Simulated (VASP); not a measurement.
Be3N2:

```
CELL_PARAMETERS angstrom
2.81778 0.00000 0.00000
-1.40889 2.44027 0.00000
0.00000 0.00000 4.66702
ATOMIC_POSITIONS crystal
N 0.66667 0.33333 0.25294
N 0.33333 0.66667 0.74706
Be 0.33333 0.66667 0.35037
Be 0.66667 0.33333 0.64963
Be 0.00000 0.00000 0.00000
```

The cell comes from a database or a generator and needn't be the stable form of this composition.

| Property | Result |
| --- | --- |
| Program | VASP 6.6.1 |
| Task | single point |
| Functional | PBE |
| Potentials or basis | VASP PAW PBE potentials, release 64 (N, Be) |
| Cutoff | 520 eV |
| k mesh | 11 × 11 × 6 |
| Occupations | fermi-dirac, width 0.05 eV |
| Spin | no spin polarisation |

On this cell: pressure 0.5 GPa; largest force 0.028 eV/Å; band gap on the k mesh 4.28 eV, indirect (least direct gap 6.02 eV).

The same run follows on a disturbed copy (atoms moved at random, drawn with an rms of 0.05 Å):

```
CELL_PARAMETERS angstrom
2.81778 0.00000 0.00000
-1.40889 2.44027 0.00000
0.00000 0.00000 4.66702
ATOMIC_POSITIONS crystal
N 0.65619 0.31861 0.26836
N 0.34140 0.67777 0.74706
Be 0.34859 0.66252 0.35764
Be 0.67975 0.34721 0.65622
Be 0.98444 0.99131 0.99410
```

Problem. What does the disturbed cell give?

Solution. The energy moves by +18.2 meV/atom; pressure 2.7 GPa; largest force 1.195 eV/Å; band gap on the k mesh 4.23 eV, indirect (least direct gap 5.93 eV).

Forces on the atoms (eV/Å):
```
N    0.702  0.464 -0.848
N    0.204 -0.059  0.989
Be  -0.815 -0.115 -0.194
Be  -0.150 -0.354 -0.538
Be   0.059  0.063  0.591
```

Stress tensor (GPa, compression positive):
```
 1.04 -1.66 -0.53
-1.66  4.81 -2.71
-0.53 -2.71  2.20
```

Caveats: an odd mesh through Γ misses points on the zone boundary, where band edges often lie.

Of two timed runs behind this (PBE single point; inputs of 5 atoms), the shorter needed 21 s of wall time and the longer 73 s, on one MPI rank of Intel Xeon Platinum 8559C (Emerald Rapids). Launch command: `mpirun -np 1 vasp_std > vasp.out`. The hosts were shared with other jobs, which can slow a run.
